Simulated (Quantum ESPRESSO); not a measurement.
# TaSeS: band structure with LDA

The system is TaSeS.

```
Ta Se S
1.0
     3.43333    0.00000    0.00000
    -1.71666    2.97335    0.00000
     0.00000    0.00000    6.39995
Ta Se S
1 1 1
Direct
  0.00000 0.00000 0.01060
  0.66667 0.33333 0.74391
  0.33333 0.66667 0.24549
```

The cell comes from a database or a generator and needn't be the stable form of this composition.

```yaml
Program: Quantum ESPRESSO 7.5
Task: band structure
Functional: LDA
Potentials_or_basis: GBRV 1.5 LDA
Cutoff: 762 eV
Density_cutoff: 6095 eV
k_mesh: 9 × 9 × 4
Occupations: fermi-dirac, width 0.05 eV
Spin: no spin polarisation
Form_of_the_LDA_correlation: PZ81
Mixing_beta: 0.5
Most_SCF_iterations: 120
SCF_threshold: 6e-10 Ry
```

| Quantity | Value |
| --- | --- |
| Pressure | -6.8 GPa |
| Largest force | 0.608 eV/Å |
| Band gap on the k mesh | none (metal or under the smearing width) |

Forces on the atoms (eV/Å):
```
Ta   0.000  0.000 -0.013
Se   0.000  0.000  0.608
S    0.000  0.000 -0.595
```

Stress tensor (GPa, compression positive):
```
-6.81  0.00  0.00
 0.00 -6.81  0.00
 0.00  0.00 -6.89
```

Levels at the corners of the path, in eV from the Fermi level:
```
point  band 10  band 11  band 12  band 13  band 14  band 15
    Γ    -1.45    -0.17    -0.17     0.01     0.20     0.20
    M    -3.48    -3.09    -1.64    -0.87     2.30     2.79
    K    -3.57    -3.33    -3.10     1.36     1.74     1.84
    Γ    -1.45    -0.17    -0.17     0.01     0.20     0.20
    A    -3.37    -0.27    -0.27     0.18     0.18     0.80
    L    -3.56    -2.19    -1.44    -1.18     2.30     2.78
    H    -3.54    -3.30    -3.25     1.21     1.24     1.38
    A    -3.37    -0.27    -0.27     0.18     0.18     0.80
    L    -3.56    -2.19    -1.44    -1.18     2.30     2.78
    M    -3.48    -3.09    -1.64    -0.87     2.30     2.79
    K    -3.57    -3.33    -3.10     1.36     1.74     1.84
    H    -3.54    -3.30    -3.25     1.21     1.24     1.38
```

Wall time 93 s on 2 MPI ranks on Arm Neoverse V2, on a shared host, peak memory 0.62 GiB a rank.

Caveat: spin-orbit coupling is left out, which moves the levels of the heavy elements.
